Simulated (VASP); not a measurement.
# GaAs (P6_3mc) in VASP: further runs

Aim: see how the results for GaAs move with the level of theory and the settings. Levels: RPBE+D3(BJ), RPBE+D4, revPBE+D3, revPBE+D3(BJ), revPBE+D4. Tasks: relaxation of cell and atoms.

Everything below comes from runs of VASP 6.6.1. Logs are shortened: lines on timing, memory, paths and dates and some standing lists are left out, and cuts for length are marked.

## (1) The crystal as given

It takes space group P6_3mc (No. 186, hexagonal). The conventional cell has a = 3.994 Å, b = 3.994 Å, c = 6.586 Å, α = 90.00°, β = 90.00°, γ = 120.00°. As (site symmetry 3m) is surrounded by 4 Ga at 2.45 to 2.46 Å. Ga (site symmetry 3m) has 4 As at 2.45 to 2.46 Å as nearest neighbours.

Measurements of this composition are mostly on another form, of space group No. 216.

## (2) Relaxation of cell and atoms, RPBE+D3(BJ)

INCAR reads:

```
SYSTEM = GaAs
PREC     = Accurate       ! precision mode
ENCUT    = 600            ! plane-wave cutoff, eV
EDIFF    = 1E-6           ! SCF threshold, eV
ISMEAR   = -1             ! smearing method
SIGMA    = 0.05           ! smearing width, eV
LREAL    = .FALSE.        ! projectors in reciprocal space
LASPH    = .TRUE.         ! aspherical terms in the spheres
NELM     = 60             ! most SCF steps
ALGO     = Normal         ! electronic algorithm
ISIF     = 3              ! what is computed and relaxed
LWAVE    = .FALSE.        ! write WAVECAR
LCHARG   = .FALSE.        ! write CHGCAR
GGA      = RP             ! functional
IVDW     = 12             ! dispersion correction
IBRION   = 2              ! ionic algorithm
NSW      = 60             ! ionic steps
EDIFFG   = -0.01          ! ionic threshold
```

KPOINTS reads:

```
regular mesh
0
G
  8 8 4
  0 0 0
```

POSCAR reads:

```
GaAs
1.0
    3.9935904432      0.0000000000      0.0000000000
   -1.9967952216      3.4585507761      0.0000000000
    0.0000000000      0.0000000000      6.5861091900
As Ga
2 2
Direct
    0.6666666667      0.3333333333      0.8740159000
    0.3333333333      0.6666666667      0.3740159000
    0.6666666667      0.3333333333      0.4999841000
    0.3333333333      0.6666666667      0.9999841000
```

Potentials or basis: VASP PAW PBE potentials, release 64 (As, Ga_d).

Command:

```sh
$ cat potpaw_PBE.64/As/POTCAR potpaw_PBE.64/Ga_d/POTCAR > POTCAR
$ mpirun -np 1 vasp_std > vasp.out
```

OUTCAR:

```text
SYSTEM = GaAs
   PREC = Accurate
   ENCUT = 600
   EDIFF = 1E-6
   ISMEAR = -1
   LREAL = .FALSE.
   LASPH = .TRUE.
   NELM = 60
   ISIF = 3
   GGA = RP
   IVDW = 12
   IBRION = 2
   NSW = 60
   EDIFFG = -0.01
 IVDW          = 12

 ion  position               nearest neighbor table
   1  0.667  0.333  0.874-   4 2.45   4 2.45   4 2.45   3 2.46
   2  0.333  0.667  0.374-   3 2.45   3 2.45   3 2.45   4 2.46
   3  0.667  0.333  0.500-   2 2.45   2 2.45   2 2.45   1 2.46
   4  0.333  0.667  1.000-   1 2.45   1 2.45   1 2.45   2 2.46

  LATTYP: Found a hexagonal cell.
 ALAT       =     3.9935904432
 C/A-ratio  =     1.6491699096

  Lattice vectors:

 A1 = (   3.9935904432,   0.0000000000,   0.0000000000)
 A2 = (  -1.9967952216,   3.4585507761,   0.0000000000)
 A3 = (   0.0000000000,   0.0000000000,   6.5861091900)

Analysis of symmetry for initial positions (statically):
=====================================================================
 Subroutine PRICEL returns:
 Original cell was already a primitive cell.

 Routine SETGRP: Setting up the symmetry group for a
 hexagonal supercell.

 Subroutine GETGRP returns: Found 12 space group operations
 (whereof  6 operations were pure point group operations)
 out of a pool of 24 trial point group operations.

The static configuration has the point symmetry C_3v.
 The point group associated with its full space group is C_6v.

Analysis of symmetry for dynamics (positions and initial velocities):
=====================================================================
 Subroutine PRICEL returns:
 Original cell was already a primitive cell.

 Routine SETGRP: Setting up the symmetry group for a
 hexagonal supercell.

 Subroutine GETGRP returns: Found 12 space group operations
 (whereof  6 operations were pure point group operations)
 out of a pool of 24 trial point group operations.

The dynamic configuration has the point symmetry C_3v.
 The point group associated with its full space group is C_6v.

 Subroutine INISYM returns: Found 12 space group operations
 (whereof  6 operations are pure point group operations),
 and found     1 'primitive' translations

----------------------------------------------------------------------------------------

                                     Primitive cell

  volume of cell :      90.9676

  direct lattice vectors                    reciprocal lattice vectors
     3.993590443  0.000000000  0.000000000     0.250401240  0.144569223  0.000000000
    -1.996795222  3.458550776  0.000000000     0.000000000  0.289138447  0.000000000
     0.000000000  0.000000000  6.586109190     0.000000000  0.000000000  0.151834713

  length of vectors
     3.993590443  3.993590443  6.586109190     0.289138447  0.289138447  0.151834713

  position of ions in fractional coordinates (direct lattice)
     0.666666667  0.333333333  0.874015900
     0.333333333  0.666666667  0.374015900
     0.666666667  0.333333333  0.499984100
     0.333333333  0.666666667  0.999984100

  ion indices of the primitive-cell ions
   primitive index   ion index
                 1           1
                 2           2
                 3           3
                 4           4

----------------------------------------------------------------------------------------

 KPOINTS: regular mesh

Automatic generation of k-mesh.
 Grid dimensions read from file:
 generate k-points for:    8    8    4

 Generating k-lattice:

  Cartesian coordinates                     Fractional coordinates (reciprocal lattice)
     0.031300155  0.018071153  0.000000000     0.125000000  0.000000000  0.000000000
     0.000000000  0.036142306  0.000000000     0.000000000  0.125000000  0.000000000
     0.000000000  0.000000000  0.037958678     0.000000000  0.000000000  0.250000000

  Length of vectors
     0.036142306  0.036142306  0.037958678

  Shift w.r.t. Gamma in fractional coordinates (k-lattice)
     0.000000000  0.000000000  0.000000000

 Subroutine IBZKPT returns following result:
 ===========================================

 Found     30 irreducible k-points:

 Following reciprocal coordinates:
            Coordinates               Weight
  0.000000  0.000000  0.000000      1.000000
  0.125000  0.000000  0.000000      6.000000
  0.250000  0.000000  0.000000      6.000000
  0.375000  0.000000  0.000000      6.000000
  0.500000  0.000000  0.000000      3.000000
  0.125000  0.125000  0.000000      6.000000
[... 16 lines left out ...]
  0.250000  0.000000  0.500000      6.000000
  0.375000  0.000000  0.500000      6.000000
 [... further k-points ...]
   k-points           NKPTS =     30   k-points in BZ     NKDIM =     30   number of bands    NBANDS=     22
   number of dos      NEDOS =    301   number of ions     NIONS =      4
   total plane-waves  NPLWV =  55296
   dimension x,y,z NGX =    32 NGY =   32 NGZ =   54
   dimension x,y,z NGXF=    64 NGYF=   64 NGZF=  108
   ions per type =               2   2
   NGX,Y,Z   is equivalent  to a cutoff of  13.32, 13.32, 13.63 a.u.
   NGXF,Y,Z  is equivalent  to a cutoff of  26.64, 26.64, 27.26 a.u.
 SYSTEM =  GaAs
   PREC   = accura    normal or accurate (medium, high low for compatibility)
   ISTART =      0    job   : 0-new  1-cont  2-samecut
   ICHARG =      2    charge: 1-file 2-atom 10-const
   ISPIN  =      1    spin polarized calculation?
   LNONCOLLINEAR =      F non collinear calculations
   LSORBIT =      F    spin-orbit coupling
   LASPH  =      T    aspherical Exc in radial PAW
   ENCUT  =  600.0 eV  44.10 Ry    6.64 a.u.   7.98  7.98 13.15*2*pi/ulx,y,z
   NELM   =     60;   NELMIN=  2; NELMDL= -5     # of ELM steps
   EDIFF  = 0.1E-05   stopping-criterion for ELM
   LREAL  =      F    real-space projection
   EDIFFG = -.1E-01   stopping-criterion for IOM
   NSW    =     60    number of steps for IOM
   IBRION =      2    ionic relax: 0-MD 1-quasi-New 2-CG
   NFREE  =      1    steps in history (QN), initial steepest desc. (CG)
   ISIF   =      3    stress and relaxation
   ISYM   =      2    0-nonsym 1-usesym 2-fastsym
   POTIM  = 0.5000    time-step for ionic-motion
   TEBEG  =    0.0;   TEEND  =   0.0 temperature during run
   PSTRESS=    0.0 pullay stress
   NELECT =      36.0000    total number of electrons
   NUPDOWN=      -1.0000    fix difference up-down
   EMIN   =  10.00;   EMAX   =-10.00  energy-range for DOS
   EFERMI =   0.00;   METHOD = LEGACY
   ISMEAR =    -1;   SIGMA  =   0.05  broadening in eV -4-tet -1-fermi 0-gaus
   EFERMI_NEDOS =   21; number of points for ismear=-14 and -15
   IALGO  =     38    algorithm
   IMIX   =      4    mixing-type and parameters
     AMIX     =   0.40;   BMIX     =  1.00
     AMIX_MAG =   1.60;   BMIX_MAG =  1.00
  volume/ion in A,a.u.               =      22.74       153.47
  Fermi-wavevector in a.u.,A,eV,Ry     =   1.201933  2.271323 19.655549  1.444642
  Thomas-Fermi vector in A             =   2.337728
   LORBIT       =      0    0 simple, 1 ext, 2 COOP (PROOUT), +10 PAW based schemes
   GGA     = RP    functional components
   LHFCALC =     F    Hartree Fock is set to
   AEXX    =    0.0000 exact exchange contribution
   IVDW    =    12    specifies the selected vdW correction
   LEPSILON=     F    determine dielectric tensor
   LRPA    =     F    only Hartree local field effects (RPA)
 conjugate gradient relaxation of ions
 non-spin polarized calculation
  energy-cutoff  :      600.00
  volume of cell :       90.97
 maximum number of plane-waves:      3062
 NGX is ok and might be reduce to    32
   NGX = 15   NGY = 15   NGZ = 27

--------------------------------------- Ionic step        1  -------------------------------------------

 number of electron      35.9999993 magnetization

 Free energy of the ion-electron system (eV)
  ---------------------------------------------------
  ext. energy  EPLUGINS =         0.00000000
  ---------------------------------------------------
  free energy    TOTEN  =       -15.05206624 eV

  energy without entropy =      -15.05204507  energy(sigma->0) =      -15.05205565

 E-fermi :   4.3889     XC(G=0):  -9.3809

 val. band max:        4.0718402831   @ k =   0.0000   0.0000   0.0000
 cond. band min:       4.6684649723   @ k =   0.0000   0.0000   0.0000
 fundamental gap:      0.5966246892
 Fermi energy:         4.3888666532

 k-point     1 :       0.0000    0.0000    0.0000
  band No.  band energies     occupation
      1     -10.9008      2.00000
      2     -10.8252      2.00000
      3     -10.8222      2.00000
      4     -10.8222      2.00000
      5     -10.8099      2.00000
      6     -10.8099      2.00000
[... 14 lines left out ...]
     21       7.5847      0.00000
     22       7.5847      0.00000
[... 643 lines left out ...]
 POSITION                                       TOTAL-FORCE (eV/Angst)
 -----------------------------------------------------------------------------------
      1.91675      1.10664      5.50732         0.000000     -0.000000      0.004727
     -0.00000      2.21328      2.35670         0.000000     -0.000000      0.004727
      1.91675      1.10664      3.15057        -0.000000      0.000000     -0.004727
     -0.00000      2.21328      6.30119         0.000000      0.000000     -0.004727
 -----------------------------------------------------------------------------------
    total drift:                               -0.000000     -0.000000     -0.000778

  FREE ENERGIE OF THE ION-ELECTRON SYSTEM (eV)
  ---------------------------------------------------
  free  energy   TOTEN  =       -20.6924476018 eV

  energy  without entropy=      -20.6924472127  energy(sigma->0) =      -20.69244741

--------------------------------------- Ionic step        3  -------------------------------------------

 number of electron      36.0000006 magnetization

 Free energy of the ion-electron system (eV)
  ---------------------------------------------------
  ext. energy  EPLUGINS =         0.00000000
  ---------------------------------------------------
  free energy    TOTEN  =       -14.61701741 eV

  energy without entropy =      -14.61701673  energy(sigma->0) =      -14.61701707

 E-fermi :   5.4876     XC(G=0):  -9.8125

 val. band max:        4.9783263272   @ k =   0.0000   0.0000   0.0000
 cond. band min:       5.9631233321   @ k =   0.0000   0.0000   0.0000
 fundamental gap:      0.9847970049
 Fermi energy:         5.4875846919

 k-point     1 :       0.0000    0.0000    0.0000
  band No.  band energies     occupation
      1     -10.2301      2.00000
      2     -10.1184      2.00000
      3     -10.1137      2.00000
      4     -10.1137      2.00000
      5     -10.0970      2.00000
      6     -10.0970      2.00000
[... 14 lines left out ...]
     21       8.4541      0.00000
     22       8.4541      0.00000
[... 601 lines left out ...]
 POSITION                                       TOTAL-FORCE (eV/Angst)
 -----------------------------------------------------------------------------------
      1.93846      1.11917      5.57485         0.000000      0.000000     -0.000293
     -0.00000      2.23834      2.38561         0.000000      0.000000     -0.000293
      1.93846      1.11917      3.18918         0.000000     -0.000000      0.000293
     -0.00000      2.23834      6.37842        -0.000000     -0.000000      0.000293
 -----------------------------------------------------------------------------------
    total drift:                               -0.000000     -0.000000     -0.000944

  FREE ENERGIE OF THE ION-ELECTRON SYSTEM (eV)
  ---------------------------------------------------
  free  energy   TOTEN  =       -20.7188451184 eV

  energy  without entropy=      -20.7188444367  energy(sigma->0) =      -20.71884478

 reached required accuracy - stopping structural energy minimisation
```

It took 2.2 min on 1 thread of Intel Xeon Platinum 8488C (Sapphire Rapids), shared host; peak memory 0.28 GiB.

What came out:

| Property | Result |
| --- | --- |
| Free energy | -20.7188 eV |
| Relaxed volume | 20.76 Å³/atom |
| Relaxed cell | a = 3.877 Å, b = 3.877 Å, c = 6.378 Å, α = 90.00°, β = 90.00°, γ = 120.00° |
| Space group after relaxing (to 0.05 Å) | P6_3mc (No. 186) |
| Energy gained by relaxing | 40.6 meV/atom |
| Ionic steps | 3 |
| Pressure after relaxing | 0.0 GPa |
| Band gap on the k mesh | 0.98 eV, direct |
| Dispersion energy per atom | -1.525 eV |

Step by step:
```tsv
step	energy change (eV)	largest force (eV/Å)	pressure (GPa)	volume (Å³)
1	0.0000	0.0013	-6.01	90.97
2	-0.1361	0.0047	3.06	80.20
3	-0.1625	0.0003	0.00	83.03
```

Final structure:
```cif
data_structure
_symmetry_space_group_name_H-M 'P 1'
_symmetry_Int_Tables_number 1
_cell_length_a 3.8769
_cell_length_b 3.8769
_cell_length_c 6.3785
_cell_angle_alpha 90.000
_cell_angle_beta 90.000
_cell_angle_gamma 120.000
_cell_volume 83.03
loop_
_atom_site_label
_atom_site_type_symbol
_atom_site_fract_x
_atom_site_fract_y
_atom_site_fract_z
_atom_site_occupancy
As1 As 0.66667 0.33333 0.87401 1
As2 As 0.33333 0.66667 0.37401 1
Ga1 Ga 0.66667 0.33333 0.49999 1
Ga2 Ga 0.33333 0.66667 0.99999 1
```

Caveat: the PAW data sets were made with another functional, which shifts forces and pressure a little. A k mesh can miss the band edges.

## (3) Relaxation of cell and atoms, RPBE+D4

INCAR reads:

```
ALGO = Normal ; EDIFF = 1E-7
EDIFFG = -0.01 ; ENCUT = 600
GGA = RP ; IBRION = 2
ISIF = 3 ; ISMEAR = -1
IVDW = 13 ; LASPH = True
LCHARG = False ; LREAL = False
LWAVE = False ; NELM = 60
NSW = 40 ; PREC = Accurate
SIGMA = 0.05
```

KPOINTS reads:

```
k-points
0
Gamma
  8 8 4
```

POSCAR is that of step 2.

Potentials or basis: VASP PAW PBE potentials, release 64 (As, Ga_d).

Command:

```sh
$ cat potpaw_PBE.64/As/POTCAR potpaw_PBE.64/Ga_d/POTCAR > POTCAR
$ mpirun -np 1 vasp_std > vasp.out
```

It took 3.5 min on 1 thread of Intel Xeon Platinum 8488C (Sapphire Rapids), shared host; peak memory 0.27 GiB.

It converged, with:

```
Free energy                            : -18.1405 eV
Relaxed volume                         : 22.31 Å³/atom
Relaxed cell                           : a = 3.968 Å, b = 3.968 Å, c = 6.544 Å, α = 90.00°, β = 90.00°, γ = 120.00°
Space group after relaxing (to 0.05 Å) : P6_3mc (No. 186)
Energy gained by relaxing              : 1.9 meV/atom
Ionic steps                            : 5
Pressure after relaxing                : 0.0 GPa
Largest force after relaxing           : 0.007 eV/Å
Band gap on the k mesh                 : 0.74 eV, direct
Dispersion energy per atom             : -0.787 eV
```

Forces in eV/Å, atoms in the order of the input:
```
As   0.000  0.000 -0.007
As   0.000  0.000 -0.007
Ga   0.000  0.000  0.007
Ga   0.000  0.000  0.007
```

The path:
```csv
step,energy change (eV),largest force (eV/Å),pressure (GPa),volume (Å³)
1,0.0000,0.0274,-1.34,90.97
2,-0.0064,0.0034,0.58,88.49
3,-0.0076,0.0109,0.01,89.19
4,-0.0076,0.0114,-0.02,89.23
5,-0.0077,0.0071,-0.02,89.22
```

Final structure:
```
As Ga
1.0
     3.96787    0.00000    0.00000
    -1.98394    3.43628    0.00000
     0.00000    0.00000    6.54380
As Ga
2 2
Direct
  0.66667 0.33333 0.87380
  0.33333 0.66667 0.37380
  0.66667 0.33333 0.50020
  0.33333 0.66667 0.00020
```

Levels at points of the mesh, in eV from the valence-band top:
| k point | band 15 | band 16 | band 17 | band 18 | band 19 | band 20 | band 21 | band 22 |
| --- | --- | --- | --- | --- | --- | --- | --- | --- |
| (0.00, 0.00, 0.00) | -1.28 | -0.20 | 0.00 | 0.00 | 0.74 | 0.84 | 3.50 | 3.50 |
| (0.50, 0.00, 0.00) | -4.20 | -2.78 | -2.48 | -1.25 | 1.39 | 2.42 | 3.86 | 4.57 |
| (0.00, 0.00, 0.50) | -0.73 | -0.73 | -0.73 | -0.73 | 1.58 | 1.58 | 4.33 | 4.33 |
| (0.50, 0.00, 0.50) | -2.26 | -2.26 | -2.14 | -2.14 | 1.38 | 1.38 | 2.96 | 2.96 |

Caveat: the PAW data sets were made with another functional, which shifts forces and pressure a little. A k mesh can miss the band edges.

## (4) Relaxation of cell and atoms, revPBE+D3

INCAR reads:

```
SYSTEM = GaAs
  ALGO = Normal
  EDIFF = 1E-7
  EDIFFG = -0.02
  ENCUT = 600
  GGA = RE
  IBRION = 2
  ISIF = 3
  ISMEAR = -1
  IVDW = 11
  LASPH = .True.
  LCHARG = .False.
  LREAL = .False.
  LWAVE = .False.
  NELM = 60
  NSW = 60
  PREC = Accurate
  SIGMA = 0.05
```

KPOINTS reads:

```
k-points
0
Gamma
  8 8 4
  0 0 0
```

POSCAR is that of step 3.

Command:

```sh
$ cat potpaw_PBE.64/As/POTCAR potpaw_PBE.64/Ga_d/POTCAR > POTCAR
$ mpirun -np 1 vasp_std > vasp.out
```

Wall time 3.6 min (1 thread of Intel Xeon Platinum 8488C (Sapphire Rapids), shared host); peak memory 0.28 GiB.

The run converged. Its results:

```
Free energy                            : -16.9123 eV
Relaxed volume                         : 23.26 Å³/atom
Relaxed cell                           : a = 4.022 Å, b = 4.022 Å, c = 6.638 Å, α = 90.00°, β = 90.00°, γ = 120.00°
Space group after relaxing (to 0.05 Å) : P6_3mc (No. 186)
Energy gained by relaxing              : 2.5 meV/atom
Ionic steps                            : 3
Pressure after relaxing                : 0.0 GPa
Largest force after relaxing           : 0.013 eV/Å
Band gap on the k mesh                 : 0.39 eV, direct
Dispersion energy per atom             : -0.400 eV
```

Forces on the atoms (eV/Å):
```
As   0.000  0.000 -0.013
As   0.000  0.000 -0.013
Ga   0.000  0.000  0.013
Ga   0.000  0.000  0.013
```

Stress tensor (GPa, compression positive):
```
-0.04  0.00  0.00
 0.00 -0.04  0.00
 0.00  0.00  0.05
```

The path:
| step | energy change (eV) | largest force (eV/Å) | pressure (GPa) | volume (Å³) |
| --- | --- | --- | --- | --- |
| 1 | 0.0000 | 0.0471 | 1.58 | 90.97 |
| 2 | -0.0081 | 0.0022 | -0.64 | 93.95 |
| 3 | -0.0100 | 0.0128 | -0.01 | 93.02 |

Final structure:
```xyz
4
Lattice="4.0225 0.0000 0.0000 -2.0112 3.4836 0.0000 0.0000 0.0000 6.6384" Properties=species:S:1:pos:R:3 pbc="T T T"
As    2.0112    1.1612    5.8005
As    0.0000    2.3224    2.4813
Ga    2.0112    1.1612    3.3207
Ga    0.0000    2.3224    0.0015
```

Levels at points of the mesh, in eV from the valence-band top:
```tsv
k point	band 16	band 17	band 18	band 19	band 20	band 21
(0.00, 0.00, 0.00)	-0.19	0.00	0.00	0.39	0.73	3.50
(0.50, 0.00, 0.00)	-2.63	-2.33	-1.18	1.41	2.27	3.83
(0.00, 0.00, 0.50)	-0.69	-0.69	-0.69	1.43	1.43	4.30
(0.50, 0.00, 0.50)	-2.15	-2.03	-2.03	1.33	1.33	2.98
```

Caveat: the PAW data sets were made with another functional, which shifts forces and pressure a little.

(Continued in part 2 of 2.)
